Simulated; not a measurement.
SrFeO3: the effect of Hubbard term

The system is SrFeO3.

```
CELL_PARAMETERS angstrom
3.82881 0.00000 0.00000
0.00000 3.82881 0.00000
0.00000 0.00000 3.82881
ATOMIC_POSITIONS crystal
Sr 0.00000 0.00000 0.00000
Fe 0.50000 0.50000 0.50000
O 0.50000 0.50000 0.00000
O 0.50000 0.00000 0.50000
O 0.00000 0.50000 0.50000
```

The cell is a database's computed one.

Alike in all runs:

```yaml
Program: an electronic-structure code
Task: single point
Functional: PBEsol
Potentials_or_basis: built-in PAW
Cutoff: "420 eV (not typed: the program's choice for these potentials)"
k_mesh: 5 × 5 × 5
Occupations: fermi-dirac, width 0.05 eV
Spin: collinear spin, ferromagnetic start
Starting_moments: "[0.0, 3.0, 0.0, 0.0, 0.0] μB"
Hubbard_projectors: ortho-atomic (the default)
Double_counting: fll (the default)
```

```csv
Hubbard term,pressure (GPa),moment (μB)
none,-7.1,3.10
Fe d U = 2 eV,-2.5,3.76
Fe d U = 3 eV,?,?
Fe d U = 4 eV,1.2,4.00
Fe d U = 5 eV,2.6,4.03
Fe d U = 6 eV,4.2,4.10
Fe d U = 8 eV,7.0,4.24
```

What does the run with Hubbard term Fe d U = 3 eV give?

Pressure -0.1 GPa; moment 3.99 μB.

Worked out: A parabola through the other rows of the pressure, of slope 1.88 GPa per eV there, gives -0.7 GPa, against the run's -0.1. A parabola through the other rows of the moment, of slope 0.168 μB per eV there, gives 3.83 μB, against the run's 3.99.

Caveats: a cell with one magnetic atom can't hold antiferromagnetic order, which such compounds often take; the PAW data sets come from PBE, with cores solved anew for the run's functional, which leaves a small shift of forces and pressure; the magnetic or orbital state may not be the lowest (some runs).

Wall times with 5 atoms in the input: PBEsol single point, 2.1 s; PBEsol+U single point (6 runs), 3.2 to 28 s each. They ran on 2 threads of Intel Xeon Platinum 8259CL (Skylake/Cascade Lake). Launch command: `dft run input.yaml --threads 2 --pin off --max-ram 5632MiB --backend cpu --events-out ev --progress --plain --runs-dir out`. This isn't a like-for-like benchmark. The hosts were shared with other jobs. The program was a development build.
